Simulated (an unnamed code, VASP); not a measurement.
**AgBr: VASP beside the unnamed code**

The input INCAR:

```
SYSTEM = AgBr
PREC = Accurate
ENCUT = 520
EDIFF = 1E-7
ISMEAR = -1
SIGMA = 0.05
LREAL = .False.
LASPH = .True.
NELM = 100
ALGO = Normal
ISIF = 2
LWAVE = .False.
LCHARG = .False.
GGA = PS
NBANDS = 16
```

The input KPOINTS:

```
regular mesh
0
Gamma
  8 8 8
  0 0 0
```

File POSCAR:

```
AgBr
1.0
    0.0000000000      2.8508866679      2.8508866679
    2.8508866679      0.0000000000      2.8508866679
    2.8508866679      2.8508866679      0.0000000000
Ag Br
1 1
Direct
    0.0000000000      0.0000000000      0.0000000000
    0.5000000000      0.5000000000      0.5000000000
```

File input.yaml:

```yaml
crystal:
  lattice:
    - [0.0, 2.8508866679, 2.8508866679]
    - [2.8508866679, 0.0, 2.8508866679]
    - [2.8508866679, 2.8508866679, 0.0]
  atoms:
    - { symbol: Ag, position: [0.0, 0.0, 0.0] }
    - { symbol: Br, position: [0.5, 0.5, 0.5] }
hamiltonian:
  xc: pbesol
  pseudopotentials: { kind: paw }
kpoints:
  mp_grid: { grid: [8, 8, 8] }
scf:
  occupations: { method: fermi_dirac, width: 0.05 }
output:
  forces: true
  stress: true
  eigenvalues: true
  write_density: true
  write_potential: true
  elf: true
  volumetric_format: npy
```

Change from the starting cell: volume scaled by 0.98.

Alike in both runs: task single point; functional PBEsol; k mesh 8 × 8 × 8; occupations fermi-dirac, width 0.05 eV; no spin polarisation.

|  | VASP | unnamed code |
| --- | --- | --- |
| version | VASP 6.6.1 | unnamed code |
| potentials or method | VASP PAW PBE potentials, release 64 (Ag, Br) | unnamed-code PAW |
| plane-wave cutoff (eV) | 520 | 420 |
| valence electrons in the cell | 18 | 26 |

|  | VASP | unnamed code | unnamed code less VASP |
| --- | --- | --- | --- |
| gap on the k mesh at the Fermi level (eV) | 0.50 | 0.50 | 0.000 |
| least direct gap on the mesh (eV) | 2.52 | 2.52 | +0.001 |
| pressure (GPa) | -0.8 | -0.7 | +0.04 |

The two sets of potentials don't hold the same shells in valence.

Caveats: the PAW data sets were made with another functional, which shifts forces and pressure a little (VASP); the PAW data sets come from PBE, with cores solved anew for the run's functional, which leaves a small shift of forces and pressure (unnamed code). A k mesh can miss the band edges.

Cost of the runs:

|  | VASP | unnamed code |
| --- | --- | --- |
| wall time | not given | 1.1 s |
| run on | 1 core | 2 threads |
| processor | Intel Xeon Platinum 8375C (Ice Lake) | Arm Neoverse V1 |
| launch command | `mpirun -np 1 vasp_std > vasp.out` | `dft run input.yaml --threads 2 --pin off --max-ram 5120MiB --backend cpu --events-out ev --progress --plain --runs-dir out` |

Each time is that of a single run on a host shared with other jobs, which can slow it. A time includes anything else that the run computed. The unnamed code was a development build.
